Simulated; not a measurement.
# ZrPbO3 (Pm-3m): a series of runs

One crystal, ZrPbO3, is run at these levels: r2SCAN, r2SCAN+U; tasks: projected density of states.

Everything below comes from runs of the program. Logs are shortened: lines on timing, memory, paths and dates and some standing lists are left out, and cuts for length are marked.

## 1. Starting point

The structure is cubic, space group Pm-3m (No. 221). Conventional cell: a = 4.209 Å, b = 4.209 Å, c = 4.209 Å, α = 90.00°, β = 90.00°, γ = 90.00°. Around Pb (site symmetry m-3m) lie 12 O at 2.98 Å. Zr (site symmetry m-3m) has 6 O at 2.10 Å as nearest neighbours. O (site symmetry 4/mmm) is surrounded by 2 Zr at 2.10 Å.

The cell is a database's computed one.

## 2. Projected density of states, r2SCAN

Contents of input.yaml:

```yaml
crystal:
  lattice:
    - [4.208933, 0.0, 0.0]
    - [0.0, 4.208933, 0.0]
    - [0.0, 0.0, 4.208933]
  atoms:
    - { symbol: Pb, position: [0.5, 0.5, 0.5] }
    - { symbol: Zr, position: [0.0, 0.0, 0.0] }
    - { symbol: O, position: [0.0, 0.5, 0.0] }
    - { symbol: O, position: [0.0, 0.0, 0.5] }
    - { symbol: O, position: [0.5, 0.0, 0.0] }
hamiltonian:
  xc: r2scan
  pseudopotentials: { kind: paw }
kpoints:
  mp_grid: { grid: [6, 6, 6] }
scf:
  occupations: { method: fermi_dirac, width: 0.05 }
  n_extra_bands: 12
output:
  forces: true
  stress: true
  eigenvalues: true
  dos: { projected: true, de: 0.05, nscf_kmesh: { grid: [9, 9, 9] } }
```

Potentials or basis: built-in PAW.

Run with:

```bash
$ dft run input.yaml --threads 2 --pin off --max-ram 5632MiB --backend cpu --events-out ev --progress --plain --runs-dir out
```

What it wrote:

```text
Warning: RAYON_NUM_THREADS=2 ignored (pool sized by the plan → 2); use --threads N
scf.n_extra_bands = 12 over 22 filled bands (N_el = 44.0): the run solves 34 bands
Engine: dft, aarch64-unknown-linux-gnu
Pseudopotentials: kind: paw
Pseudopotential: Pb, paw, valence charge 14, recommended cutoff 500 eV (meta_gga), Pb.paw
Pseudopotential: Zr, paw, valence charge 12, recommended cutoff 500 eV (meta_gga), Zr.paw
Pseudopotential: O, paw, valence charge 6, recommended cutoff 500 eV (meta_gga), O.paw
Functional definition: r2SCAN
  parameter k0 = 0.174
  parameter k1 = 0.065
  parameter a1 = 4.9479
  exchange = r2scan_x(k0 = k0, k1 = k1, a1 = a1)
  correlation = r2scan_c
Crystal: 5 atoms, lattice volume = 74.562 Å³
Basis set: ecut = 500 eV, 1863 PW (Γ), exchange–correlation on 128×128×128 points (64 copies of the dense FFT grid, shifted against one another)
Bands: 34, of which v1, the nominal top of the filled ones, is band 22 counted from 1 (21 counted from 0)
Symmetry: 48 space group operations
Space group: Pm-3m (ITA 221), of the structure as read, at distance tolerance 4.2e-5 Å
k-points: 20 of 216
Non-local potential: Pb, projectors of the file, l = 0: 2, l = 1: 2, l = 2: 2, l = 3: 2
Non-local potential: Zr, projectors of the file, l = 0: 3, l = 1: 2, l = 2: 2, l = 3: 2
Non-local potential: O, projectors of the file, l = 0: 2, l = 1: 2, l = 2: 1
PAW form: soft (Blöchl's): semilocal exchange-correlation on the pseudo side does not see the compensation charge
PAW frozen core: Pb, regenerated for the run's functional (the file was generated under x = pbe(κ = 0.804, μ = 0.2195149727645171), c = pbe(β = 0.06672455060314922))
PAW frozen core: Zr, regenerated for the run's functional (the file was generated under x = pbe(κ = 0.804, μ = 0.2195149727645171), c = pbe(β = 0.06672455060314922))
PAW frozen core: O, regenerated for the run's functional (the file was generated under x = pbe(κ = 0.804, μ = 0.2195149727645171), c = pbe(β = 0.06672455060314922))
PAW one-centre angular grid: Pb, 590 points (default); XC on 160 Gauss nodes
PAW one-centre angular grid: Zr, 590 points (default); XC on 160 Gauss nodes
PAW one-centre angular grid: O, 302 points (default); XC on 160 Gauss nodes
Initial density: superposition of atomic densities (neutral atoms: chi_scale 0, normalization atom), corrected by the library's trained network
Initial wavefunctions: pseudopotential atomic-orbital guess
Functional: x = r2scan, c = r2scan; τ floored in thin density (d = 2e-4 eV/Å³)
SCF iter   1: F=—  HF=-17827.016015 eV  |F-HF|=—  |Δ(HF+E_count)|=         —  Δρ=1.21e-2  dr2=1.32e-1  dr2_τ=2.07e-1  ethr=1.77e-3  ⟨swp⟩=6.2  Hψ=3107  notcnv=0  defer=9
preconditioner: auto → Resta (q_TF=auto, 2.499 Å⁻¹)  ε∞=2.9  [insulator: Δε(μ)=2.932 eV  Ē_g=20.152 eV  σ=0.050 eV  W_gap=1.00  n_scr=18 (ndim 8)  ℏωp=27.9 eV  f_vac=0.000  D(μ)=0.00/eV (n_scr^D=0)  ε∞_Penn≈2.9]
SCF iter   2: F=—  HF=-17827.057552 eV  |F-HF|=—  |Δ(HF+E_count)|=   4.15e-2  Δρ=6.11e-3  dr2=1.01e-2  dr2_τ=5.79e-3  ethr=3.00e-4  ⟨swp⟩=2.3  Hψ=1300  notcnv=0  defer=107
SCF iter   3: F=—  HF=-17827.056825 eV  |F-HF|=—  |Δ(HF+E_count)|=   7.27e-4  Δρ=2.47e-3  dr2=3.10e-3  dr2_τ=2.52e-4  ethr=2.31e-5  ⟨swp⟩=2.4  Hψ=947  notcnv=0  defer=107
SCF iter   4: F=—  HF=-17827.056430 eV  |F-HF|=—  |Δ(HF+E_count)|=   3.95e-4  Δρ=4.87e-4  dr2=9.99e-5  dr2_τ=1.51e-5  ethr=7.04e-6  ⟨swp⟩=2.8  Hψ=1019  notcnv=0  defer=107
SCF iter   5: F=—  HF=-17827.056458 eV  |F-HF|=—  |Δ(HF+E_count)|=   2.72e-5  Δρ=1.00e-4  dr2=6.73e-6  dr2_τ=6.76e-7  ethr=2.27e-7  ⟨swp⟩=2.0  Hψ=833  notcnv=0  defer=107
SCF iter   6: F=—  HF=-17827.056460 eV  |F-HF|=—  |Δ(HF+E_count)|=   1.95e-6  Δρ=2.01e-5  dr2=2.66e-7  dr2_τ=5.46e-8  ethr=1.53e-8  ⟨swp⟩=2.0  Hψ=902  notcnv=0  defer=107
SCF iter   7: F=-17827.056460 eV  HF=-17827.056460 eV  |F-HF|=3.87e-8  |Δ(HF+E_count)|=   4.86e-8  Δρ=8.59e-6  dr2=6.04e-8  dr2_τ=2.42e-9  ethr=2.27e-10  ⟨swp⟩=10.1  Hψ=3239  notcnv=0
SCF 1 converged in 7 iterations: F = -17827.056460 eV  dr2 = 6.04e-8
NSCF: frozen V_eff on 35 k-points
SCF converged after 7 iterations
Free energy (F): -17827.056460 eV
Harris-Foulkes:  -17827.056460 eV  (|F-HF|=3.87e-8)
Internal energy: -17827.056460 eV  (E = F + TS)
E sigma→0 (E₀):  -17827.056460 eV
Fermi energy:    10.215920 eV
--- Per-component energies (eV) ---
  E_band       = -179.500477
  E_kinetic    = 1144.799566
  E_local      = -2568.663659  (includes V_loc(G=0)·N_el)
  E_nonlocal   = 567.247670
  E_hartree    = 916.930347
  E_xc         = -586.657368
  E_vxc        = -676.119751  (∫ρ·V_xc dr)
  E_paw        = -13877.784899  (= ΣΔE_a)
  E_vpaw       = -524.101782  (= ΣTr[D̂ρ^β])
  E_aug_tail   = 0.003039  (compensation charges beyond the density's cutoff)
  E_vtau       = 43.470095  (kinetic-family band-sum trace: ∫τ·v_τ [+ j·A + Jᵃ·Aᵃ] dr)
  E_ewald      = -3423.636094
  E_core_change = 0.704938  (= ΣΔE_core)
  E_smearing   = -0.000000  (= −TS)
  E_closure    = -0.000000  (closes the sum)
  Σ components = -17827.056460   (vs F -17827.056460, Δ=0.00e0)
--- Forces (eV/Å), atoms counted from 1 ---
  atom   1  Pb     0.00000000    -0.00000000    -0.00000000
  atom   2  Zr    -0.00000000    -0.00000000     0.00000000
  atom   3  O      0.00000000     0.00000000     0.00000000
  atom   4  O      0.00000000     0.00000000     0.00000000
  atom   5  O     -0.00000000    -0.00000000    -0.00000000
  max |Σ_I F_I| component: 1.17e-28 eV/Å
--- Stress (GPa, compression-positive) ---
       -5.588553      -0.000000       0.000000
        0.000000      -5.588553       0.000000
        0.000000       0.000000      -5.588553
  P = ⅓ Tr σ = -5.5886 GPa (-55.886 kbar)
--- Band table (eV; the first three rows and the last of 20) ---
  k-point 0: bands = ["-39.8565", "-17.2641", "-17.2641", "-17.2641", "-8.8200", "-8.4315", "-8.4315", "-7.6211", "-7.6211", "-7.6211", "-7.5236", "-7.5236", "2.4958", "6.3502", "6.3502", "6.3502", "7.8302", "7.8302", "7.8302", "8.3075", "8.3075", "8.3075", "12.9318", "12.9318", "12.9318", "15.4728", "15.4728", "15.4728", "16.4853", "16.4853", "18.8458", "18.8458", "20.3548", "25.6148"]
  k-point 1: bands = ["-39.8557", "-17.3339", "-17.2627", "-17.2627", "-8.7264", "-8.4022", "-8.2751", "-7.6251", "-7.6251", "-7.6208", "-7.5547", "-7.5013", "2.2927", "6.3870", "6.3870", "6.4235", "7.6609", "7.6609", "7.7719", "7.7948", "8.2696", "8.2696", "12.9433", "13.3971", "13.3971", "14.2248", "15.3445", "15.3445", "16.5144", "17.3579", "19.1705", "19.6001", "21.4793", "24.8657"]
  k-point 2: bands = ["-39.8541", "-17.4670", "-17.2598", "-17.2598", "-8.6219", "-8.3361", "-7.9206", "-7.6329", "-7.6329", "-7.6245", "-7.6200", "-7.3909", "1.9485", "5.5635", "6.4404", "6.4404", "7.3552", "7.3552", "7.6599", "8.1309", "8.2703", "8.2703", "12.4529", "12.9664", "14.0843", "14.0843", "15.3425", "15.3425", "16.5594", "18.6357", "19.9487", "20.7140", "23.7930", "23.8737"]
  k-point 19: bands = ["-39.8469", "-17.5159", "-17.5159", "-17.5159", "-7.9179", "-7.9179", "-7.9179", "-7.6003", "-7.6003", "-7.0573", "-7.0573", "-7.0573", "2.7862", "4.4979", "4.4979", "4.4979", "4.9471", "4.9471", "5.2991", "8.7863", "8.7863", "8.7863", "14.7187", "14.7187", "14.7187", "16.2292", "16.2292", "16.2292", "19.8998", "19.8998", "19.8998", "21.3212", "21.3212", "24.0032"]
```

Run time: 7.2 s. Hardware: 2 threads of Arm Neoverse V1, shared host; peak memory 0.51 GiB.

Results:

```yaml
Free_energy: -17827.0565 eV
Pressure: -5.6 GPa
Band_gap_on_the_k_mesh: 2.73 eV, indirect (least direct gap 2.86 eV)
```

States per cell in windows of 1 eV (zero at the valence-band top; states under -8 eV left out):
```tsv
from (eV)	total	O 2p	Zr 4d	Pb 6p	Pb 6s	O 2s	Zr 5s
-8.0	0.95	0.14	0.07	0.01	0.70	0.02	0.00
-7.0	1.05	0.13	0.05	0.01	0.81	0.03	0.02
-6.0	0.00	0.00	0.00	0.00	0.00	0.00	0.00
-5.0	0.11	0.06	0.03	0.02	0.00	0.00	0.00
-4.0	3.58	2.46	0.72	0.22	0.02	0.02	0.09
-3.0	4.59	3.43	0.52	0.37	0.09	0.04	0.05
-2.0	4.13	3.42	0.31	0.11	0.16	0.03	0.01
-1.0	5.59	5.18	0.08	0.08	0.13	0.01	0.00
0.0	0.00	0.00	0.00	0.00	0.00	0.00	0.00
1.0	0.00	0.00	0.00	0.00	0.00	0.00	0.00
2.0	0.01	0.00	0.00	0.01	0.00	0.00	0.00
3.0	1.03	0.10	0.08	0.75	0.01	0.08	0.01
4.0	2.71	0.33	0.96	1.30	0.01	0.06	0.01
5.0	3.95	0.69	1.31	1.84	0.01	0.03	0.00
6.0	3.73	0.57	2.10	0.93	0.01	0.01	0.00
7.0	0.70	0.15	0.49	0.01	0.00	0.02	0.00
```

Caveat: spin-orbit coupling is left out, which as a rule narrows the gap of such compounds by several tenths of an eV; the PAW data sets come from PBE, with cores solved anew for the run's functional, which leaves a small shift of forces and pressure; the density of states is complete only up to the lowest level of the last band computed. r2SCAN opens gaps a little over a GGA but as a rule still falls short of measured ones.

## 3. Projected density of states, r2SCAN+U

input.yaml, as its differences from that of step 2:

```diff
@@ -14,2 +14,3 @@
   pseudopotentials: { kind: paw }
+  hubbard: { sites: [{ species: Zr, l: d, u_eff: 1.0 }] }
 kpoints:
@@ -24 +25,5 @@
   dos: { projected: true, de: 0.05, nscf_kmesh: { grid: [9, 9, 9] } }
+  write_density: true
+  write_potential: true
+  elf: true
+  volumetric_format: npy
```

Potentials or basis: built-in PAW.

Run with:

```bash
$ dft run input.yaml --threads 2 --pin off --max-ram 5632MiB --backend cpu --events-out ev --progress --plain --runs-dir out
```

Run time: 9 s. Hardware: 2 threads of Arm Neoverse V1, shared host; peak memory 0.56 GiB.

It converged, with:

| Quantity | Value |
| --- | --- |
| Free energy | -17826.2257 eV |
| Pressure | -5.1 GPa |
| Band gap on the k mesh | 2.72 eV, indirect (least direct gap 2.85 eV) |

Levels at points of the mesh, in eV from the valence-band top:
```
              k point  band 18  band 19  band 20  band 21  band 22  band 23  band 24  band 25  band 26  band 27
   (0.00, 0.00, 0.00)    -0.98    -0.98    -0.52    -0.52    -0.52     4.32     4.32     4.32     6.65     6.65
  (0.00, 0.00, -0.50)    -1.59    -1.21    -0.54    -0.54    -0.13     2.72     4.37     5.42     5.42     6.89
 (0.00, -0.50, -0.50)    -1.91    -1.91    -1.62    -0.95     0.00     4.66     4.69     4.69     6.31     6.31
(-0.50, -0.50, -0.50)    -3.84    -3.55    -0.02    -0.02    -0.02     5.90     5.90     5.90     7.54     7.54
```

States per cell in windows of 0.5 eV (zero at the valence-band top; states under -8 eV left out):
| from (eV) | total | O 2p | Zr 4d | Pb 6p | Pb 6s | O 2s | Zr 5s |
| --- | --- | --- | --- | --- | --- | --- | --- |
| -8.0 | 0.00 | 0.00 | 0.00 | 0.00 | 0.00 | 0.00 | 0.00 |
| -7.5 | 0.57 | 0.09 | 0.05 | 0.00 | 0.42 | 0.01 | 0.00 |
| -7.0 | 1.36 | 0.17 | 0.07 | 0.01 | 1.05 | 0.03 | 0.02 |
| -6.5 | 0.07 | 0.01 | 0.00 | 0.00 | 0.06 | 0.00 | 0.00 |
| -6.0 | 0.00 | 0.00 | 0.00 | 0.00 | 0.00 | 0.00 | 0.00 |
| -5.5 | 0.00 | 0.00 | 0.00 | 0.00 | 0.00 | 0.00 | 0.00 |
| -5.0 | 0.00 | 0.00 | 0.00 | 0.00 | 0.00 | 0.00 | 0.00 |
| -4.5 | 0.05 | 0.03 | 0.01 | 0.01 | 0.00 | 0.00 | 0.00 |
| -4.0 | 1.56 | 1.05 | 0.36 | 0.09 | 0.00 | 0.00 | 0.04 |
| -3.5 | 1.86 | 1.30 | 0.32 | 0.13 | 0.01 | 0.01 | 0.05 |
| -3.0 | 2.03 | 1.47 | 0.25 | 0.20 | 0.03 | 0.02 | 0.03 |
| -2.5 | 2.62 | 2.00 | 0.26 | 0.20 | 0.05 | 0.02 | 0.02 |
| -2.0 | 2.20 | 1.75 | 0.22 | 0.06 | 0.10 | 0.01 | 0.01 |
| -1.5 | 1.93 | 1.65 | 0.11 | 0.05 | 0.06 | 0.01 | 0.00 |
| -1.0 | 3.89 | 3.55 | 0.08 | 0.07 | 0.10 | 0.01 | 0.00 |
| -0.5 | 1.87 | 1.78 | 0.01 | 0.02 | 0.04 | 0.00 | 0.00 |
| 0.0 | 0.00 | 0.00 | 0.00 | 0.00 | 0.00 | 0.00 | 0.00 |
| 0.5 | 0.00 | 0.00 | 0.00 | 0.00 | 0.00 | 0.00 | 0.00 |
| 1.0 | 0.00 | 0.00 | 0.00 | 0.00 | 0.00 | 0.00 | 0.00 |
| 1.5 | 0.00 | 0.00 | 0.00 | 0.00 | 0.00 | 0.00 | 0.00 |
| 2.0 | 0.00 | 0.00 | 0.00 | 0.00 | 0.00 | 0.00 | 0.00 |
| 2.5 | 0.01 | 0.00 | 0.00 | 0.00 | 0.00 | 0.00 | 0.00 |
| 3.0 | 0.15 | 0.01 | 0.00 | 0.11 | 0.00 | 0.02 | 0.00 |
| 3.5 | 0.79 | 0.07 | 0.05 | 0.58 | 0.01 | 0.06 | 0.01 |
| 4.0 | 0.75 | 0.08 | 0.15 | 0.47 | 0.01 | 0.03 | 0.00 |
| 4.5 | 1.66 | 0.20 | 0.59 | 0.80 | 0.00 | 0.03 | 0.00 |
| 5.0 | 2.35 | 0.38 | 0.78 | 1.12 | 0.00 | 0.02 | 0.00 |
| 5.5 | 1.66 | 0.30 | 0.48 | 0.84 | 0.00 | 0.01 | 0.00 |
| 6.0 | 1.94 | 0.25 | 1.03 | 0.60 | 0.00 | 0.01 | 0.00 |
| 6.5 | 1.79 | 0.28 | 1.16 | 0.28 | 0.01 | 0.00 | 0.00 |
| 7.0 | 0.91 | 0.21 | 0.63 | 0.01 | 0.01 | 0.00 | 0.00 |
| 7.5 | 0.08 | 0.00 | 0.06 | 0.00 | 0.00 | 0.01 | 0.00 |

Eigenvalues of the final occupation matrices:
```
  site  spin  trace               eigenvalues
site 1     1   1.06  0.17 0.17 0.17 0.28 0.28
```

Caveat: spin-orbit coupling is left out, which as a rule narrows the gap of such compounds by several tenths of an eV; the PAW data sets come from PBE, with cores solved anew for the run's functional, which leaves a small shift of forces and pressure; the density of states is complete only up to the lowest level of the last band computed. A k mesh can miss the band edges.
